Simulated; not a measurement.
Runs of the program on LaC2. It takes space group I4/mmm (No. 139, tetragonal). The conventional cell has a = 3.934 Å, b = 3.934 Å, c = 6.572 Å, α = 90.00°, β = 90.00°, γ = 90.00°. Around La (site symmetry 4/mmm) lie 10 C at 2.65 to 2.85 Å. C (site symmetry 4mm) has 1 C at 1.27 Å as nearest neighbours.

```csv
task,level,spin,cell,k mesh,smearing,points for each segment of the path,gap on the mesh (eV),pressure (GPa),largest force (eV/Å)
band structure,PBE,"SOC, no magnetisation",as given,7 × 7 × 7,fermi-dirac 0.05 eV,14,none,2.2,1.23
band structure,PBE,off,as given,10 × 10 × 10,fermi-dirac 0.05 eV,14,none,2.2,(a)
single point,PBE,off,as given,10 × 10 × 10,gaussian 0.011 eV,-,none,2.2,1.27
relaxation of cell and atoms,LDA,off,relaxed,10 × 10 × 10,fermi-dirac 0.05 eV,-,-,0.0,-
band structure,LDA,off,as given,10 × 10 × 10,fermi-dirac 0.05 eV,14,none,(b),0.78
```

Alike in all rows: potentials or basis built-in PAW; cutoff (eV) 420.

Task: Estimate the missing entries.

Result: (a) 1.26; (b) -3.8.

Caveats: forces of over 1 eV/Å show positions far from the minimum, so gaps and moduli don't describe the material at rest (some runs); spin-orbit coupling is left out, which moves the levels of the heavy elements (some runs); the PAW data sets come from PBE, with cores solved anew for the run's functional, which leaves a small shift of forces and pressure (some runs); the plane-wave basis is chosen anew once the cell has moved, so the energies of steps on either side of that aren't comparable (some runs).

A k mesh can miss the band edges, and rows without SOC leave out spin-orbit coupling on La.

A gap of «none» marks a metal or a gap under the smearing width.

Wall time of the runs with 3 atoms in the input: PBE single point, 1.8 s; PBE band structure, 2.2 s; LDA band structure, 2.4 s; LDA cell relaxation, 9.2 s; PBE band structure with spin-orbit coupling, 18 s. They ran on 2 threads of Intel Xeon 6975P-C (Granite Rapids). Launch command: `dft run input.yaml --threads 2 --pin off --max-ram 5632MiB --backend cpu --events-out ev --progress --plain --runs-dir out`. Each time covers all that its run computed. The hosts were shared, so the times are rough. The program was a development build.
